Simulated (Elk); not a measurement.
Where the states of AgPd lie

```yaml
crystal:
  lattice:
    - [1.41194, 0.81519, 4.63436]
    - [-1.41194, 0.81519, 4.63436]
    - [0.00000, -1.63037, 4.63436]
  atoms:
    - { symbol: Ag, position: [0.00000, 0.00000, 0.00000] }
    - { symbol: Pd, position: [0.50000, 0.50000, 0.50000] }
```

The cell is the one relaxed in the Materials Project (mp-1229012), not relaxed further here; entries there can be hypothetical.

Spin polarisation is left out, and whether a magnetic state lies lower isn't shown here.

Theory: Elk 11.2.3 with local patches, DFT, PBE, all-electron APW+lo, Dirac cores, scalar-relativistic bands.

Settings: a Γ-centred 12×12×12 k mesh, Fermi–Dirac smearing of 0.0816 eV, R·Kmax = 8 on the mean sphere radius, lmax = 10, no spin polarisation; no run of a second program bears this one out, and levels, gaps and moments can depend on Elk's basis and start.

Question: Which of the resolved shells contributes most within 0.3 eV of the Fermi level?

Answer: Pd d, with 67 % of all states there; Ag d follows with 7 %.

Question: Where is the centre of the filled Ag d states between -15 eV and the top of the filled states?

Answer: -3.93 eV from the Fermi level.

Question: Tabulate the density of states.

Answer: States per eV and cell, averaged over 0.6 eV, from -7.3 to 6.4 eV, with energies (bin centres) from the Fermi level; empty bins are left out. The partial columns, the largest 3 alone, are parts inside the muffin-tin spheres by angular momentum, or the part between the spheres (interstitial), summed over atoms of an element.
```
E (eV)  total  Ag d  Pd d  interstitial
  -7.1   0.06  0.00  0.00          0.03
  -6.5   0.19  0.01  0.00          0.09
  -5.9   1.32  0.72  0.07          0.31
  -5.3   4.11  2.65  0.35          0.75
  -4.8   3.98  2.53  0.60          0.60
  -4.2   4.33  2.90  0.60          0.57
  -3.6   4.27  2.72  0.92          0.45
  -3.0   3.46  1.45  1.47          0.38
  -2.4   3.35  0.94  1.88          0.36
  -1.9   3.56  0.68  2.32          0.37
  -1.3   3.67  0.54  2.70          0.28
  -0.7   3.20  0.39  2.50          0.19
  -0.1   1.05  0.08  0.77          0.10
   0.5   0.62  0.05  0.32          0.12
   1.0   0.63  0.06  0.24          0.16
   1.6   0.61  0.07  0.19          0.17
   2.2   0.54  0.06  0.14          0.17
   2.8   0.52  0.05  0.11          0.17
   3.3   0.51  0.05  0.09          0.18
   3.9   0.46  0.04  0.08          0.16
   4.5   0.40  0.04  0.06          0.14
   5.1   0.40  0.04  0.06          0.15
   5.7   0.34  0.04  0.05          0.11
   6.2   0.58  0.06  0.09          0.17
```

The Elk run behind this (2 atoms in its input) took 2.6 min on one thread (processor not recorded).
